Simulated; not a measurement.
LaAg:

```xyz
2
Lattice="3.7600 0.0000 0.0000 0.0000 3.7600 0.0000 0.0000 0.0000 3.7600" Properties=species:S:1:pos:R:3 pbc="T T T"
La    1.8800    1.8800    1.8800
Ag    0.0000    0.0000    0.0000
```

- Program: an electronic-structure code
- Task: relaxation of cell and atoms
- Functional: PBEsol
- Dispersion: D3(BJ)-ATM
- Potentials or basis: built-in PAW
- Cutoff: 420 eV (not typed: the program's choice for these potentials)
- k mesh: 7 × 7 × 7
- Occupations: fermi-dirac, width 0.05 eV
- Spin: no spin polarisation

At the start: volume 26.58 Å³/atom.

**Question.** How do energy, volume and symmetry change on relaxing?

**Answer.** It ends after 5 steps and the volume is 25.16 Å³/atom (-5.3 %); space group Pm-3m (No. 221, to 0.05 Å).

The path:
```tsv
step	energy change (eV)	largest force (eV/Å)	volume (Å³)
1	0.0000	0.0000	53.16
2	-0.0258	0.0000	49.30
3	-0.0299	0.0000	50.41
4	-0.0300	0.0000	50.32
5	-0.0296	0.0000	50.32
```

Final structure:
```
La Ag
1.0
     3.69181    0.00000    0.00000
     0.00000    3.69181    0.00000
     0.00000    0.00000    3.69181
La Ag
1 1
Cartesian
  1.8459 1.8459 1.8459
  0.0000 0.0000 0.0000
```

Caveat: the plane-wave basis is chosen anew once the cell has moved, so the energies of steps on either side of that aren't comparable; pairwise dispersion overbinds metals, which lowers pressure and volume; the PAW data sets come from PBE, with cores solved anew for the run's functional, which leaves a small shift of forces and pressure.

The run behind this (2 atoms in its input) needed 2.5 s of wall time on 2 threads of Intel Xeon 6975P-C (Granite Rapids), with a peak memory of 0.39 GiB. The command was `dft run input.yaml --threads 2 --pin off --max-ram 5632MiB --backend cpu --events-out ev --progress --plain --runs-dir out`. The host was shared, so the time is rough. The program was a development build.
